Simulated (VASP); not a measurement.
Runs of VASP 6.6.1 on TiPbO3. The structure is cubic, space group Pm-3m (No. 221). Conventional cell: a = 3.969 Å, b = 3.969 Å, c = 3.969 Å, α = 90.00°, β = 90.00°, γ = 90.00°. Around Pb (site symmetry m-3m) lie 12 O at 2.81 Å. Around Ti (site symmetry m-3m) lie 6 O at 1.98 Å. O (site symmetry 4/mmm) is surrounded by 2 Ti at 1.98 Å. Measurements of this composition are mostly on another form, of space group No. 99.

| task | level | potentials or basis | cell | k mesh | cutoff (eV) | smearing | other keys | gap on the mesh (eV) | pressure (GPa) |
| --- | --- | --- | --- | --- | --- | --- | --- | --- | --- |
| Wannier functions by SCDM | RPBE | VASP PAW PBE potentials, release 64 (Pb_d, Ti_pv, O) | as given | 4 × 4 × 4 | 520 | fermi-dirac 0.02 eV | - | (b) | - |
| density of states | optB88-vdW | VASP PAW PBE potentials, release 64 (Pb_d, Ti_sv, O) | as given | 7 × 7 × 7 | 520 | gaussian 0.05 eV | - | 1.85 | -1.7 |
| single point | PBE | VASP PAW PBE potentials, release 64 (Pb_d, Ti_sv, O) | as given | 7 × 7 × 7 | 520 | gaussian 0.02 eV | - | 1.83 | (a) |
| band structure | optB86b-vdW | VASP PAW PBE potentials, release 64 (Pb_d, Ti_sv, O_h) | volume scaled by 0.96 | 7 × 7 × 7 | 900 | gaussian 0.01 eV | - | 1.81 | 3.6 |

Alike in all rows: no spin polarisation.

Question: Estimate the missing entries.

Answer: (a) -0.1; (b) 1.63.

Caveats: spin-orbit coupling is left out, which as a rule narrows the gap of such compounds by several tenths of an eV; the PAW data sets were made with another functional, which shifts forces and pressure a little (some runs); an odd mesh through Γ misses points on the zone boundary, where band edges often lie (some runs); the cutoff is under 1.25 times the usual one of these potentials, so pressure, stress and relaxed cells hold a basis-set (Pulay) error (some runs); the mesh misses the band edges, which the band path finds closer together (some runs).

A k mesh can miss the band edges, and the runs leave out spin-orbit coupling on Pb.

The runs don't all hold the same shells in valence.

Time and hardware: 4 timed runs behind this (inputs of 5 atoms) took 33 s to 5.2 min of wall time each, on one MPI rank of Intel Xeon Platinum 8488C (Sapphire Rapids). For example: PBE single point, 33 s; optB86b-vdW band structure, 5.2 min. Launch command of the longest: `mpirun -np 1 vasp_std > vasp.out`. Each time covers all that its run computed. The hosts were shared with other jobs.
